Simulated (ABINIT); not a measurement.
# HgS: single point with PBEsol

The system is HgS.

```
Hg S
1.0
     0.00000    2.92585    2.92585
     2.92585    0.00000    2.92585
     2.92585    2.92585    0.00000
Hg S
1 1
Direct
  0.00000 0.00000 0.00000
  0.75000 0.75000 0.75000
```

Measurements of this composition are mostly on another form, of space group No. 152.

```json
{"Program": "ABINIT 10.8.3 (patched build)", "Task": "single point", "Functional": "PBEsol", "Potentials or basis": "PseudoDojo NC SR PBEsol v0.4.1 standard", "Cutoff": "789 eV", "k mesh": "6 × 6 × 6", "Occupations": "fermi-dirac, width 0.05 eV", "Spin": "no spin polarisation"}
```

* Pressure: 0.4 GPa
* Band gap on the k mesh: none (metal or under the smearing width)
* Valence electrons inside the program's atomic spheres: Hg 16.51; S 3.85

Levels at points of the mesh, in eV from the Fermi level:
| k point | band 11 | band 12 | band 13 | band 14 | band 15 | band 16 |
| --- | --- | --- | --- | --- | --- | --- |
| (0.00, 0.00, 0.00) | -0.60 | -0.04 | -0.04 | -0.04 | 5.86 | 5.86 |
| (0.50, 0.00, 0.00) | -5.63 | -1.03 | -1.03 | 1.46 | 6.61 | 6.61 |
| (0.50, 0.50, 0.00) | -4.95 | -2.40 | -2.40 | 3.12 | 3.24 | 8.31 |

Run time: 20 s on 1 thread of Arm Neoverse V2, with other jobs on the host, peak memory 0.08 GiB.

The run has no spin-orbit coupling, so splittings on Hg are missing.
